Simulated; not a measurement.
Straining Be2B

The calculation used an electronic-structure code, DFT PBE, scalar-relativistic, plane waves, PAW. (420 eV cutoff, 12×12×8 k-mesh, Gaussian smearing of 0.10 eV, no spin polarisation)

Starting point, cell and atoms relaxed:

```xyz
6
Lattice="2.2845 2.2845 0.0000 -2.2845 2.2845 0.0000 0.0000 0.0000 4.5690" Properties=species:S:1:pos:R:3 pbc="T T T"
Be   -1.1423    1.1423    3.4268
Be    1.1423    1.1423    3.4268
Be    1.1423    1.1423    1.1423
Be   -1.1423    1.1423    1.1423
B     0.0000    0.0000    0.0000
B     0.0000    2.2845    2.2845
```

Deformation: c alone is stretched, the rest of the cell is held and the atoms relax, all within the symmetry that the strain leaves. Energies are extrapolated to zero smearing.

```csv
strain (%),ΔE (meV/atom),a (Å),b (Å),c (Å)
-6.0,29.7,3.231,3.231,4.295
-4.0,12.8,3.231,3.231,4.386
-2.0,3.3,3.231,3.231,4.478
+0.0,0.0,3.231,3.231,4.569
+2.0,2.7,3.231,3.231,4.660
+4.0,10.6,3.231,3.231,4.752
+6.0,22.8,3.231,3.231,4.843
```

Question: What stiffness (1/V) d²E/dε² at zero strain does a cubic fit over all points give?

Answer: A cubic fit gives (1/V) d²E/dε² = 293 GPa at zero strain (the elastic constant along c at held a and b).

Timing: 7 of the runs behind this (PBE single point; inputs of 6 atoms) took 2.5 to 4.8 s of wall time each (median 2.6 s), on one thread (processor not recorded). The program was a development build.
